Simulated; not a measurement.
## As2O3 — field gradients at the nuclei

The cell is a COD entry, atoms as given.

Space group Fd-3m:1 (No. 227); a = 11.0734 Å.

| site | Wyckoff | site symmetry | x | y | z |
| --- | --- | --- | --- | --- | --- |
| As | 32e | .3m | 0.3972 | 0.3972 | 0.8972 |
| O | 48f | 2.mm | 0.5774 | 0.7500 | 0.2500 |

One atom of each set is listed; the run and its k-mesh use a cell of 20 atoms with edges of 7.83, 7.83, 7.83 Å.

Computed with an electronic-structure code: DFT, PBE, plane waves and PAW, scalar-relativistic, 420 eV cutoff, Γ-centred 3×3×3 k-points, Fermi–Dirac smearing 0.02 eV.

C_Q = eQV_zz/h, which is 24.18 MHz for Q = 1 b and V_zz = 10²¹ V/m²; η = (V_xx − V_yy)/V_zz. ν_Q = 3|C_Q|/[2I(2I − 1)].

⁷⁵As: I = 3/2, Q = 311.0 mb; ¹⁷O: I = 5/2, Q = -25.58 mb. Q values from Pyykkö, Mol. Phys. 116, 1328 (2018).

**Question.** Which values are expected at the nuclei?

**Answer.** 

| site | atoms | first shell | C_Q (MHz) | η | ν_Q (MHz) |
| --- | --- | --- | --- | --- | --- |
| As | 8 | 3 O at 1.79 Å | -211 | 0.00 | 105 |
| O | 12 | 2 As at 1.79 Å, angle 129° | -7.36 | 0.65 | 1.10 |

An axis of threefold or higher order runs through As, so V_zz lies along it and η is zero. At O V_zz runs parallel to the line that joins its two neighbours (within 1°).

The calculated pressure of 7 GPa (PBE) comes largely from the unrelaxed atoms: it is 1.5 GPa once they are relaxed in the same cell. The largest force is 1.0 eV/Å, so the atoms aren't at the calculated equilibrium and relaxing them would move these values.

Of two timed runs behind this (inputs of 20 atoms), the shorter took 15 s of wall time and the longer 45 s, on one thread of Intel Xeon Platinum 8375C (Ice Lake). Launch command: `dft run input.yaml --threads 1 --pin off --max-ram 2560MiB --backend cpu --events-out ev --progress --plain --runs-dir out`. The hosts were shared, and the program was a development build.
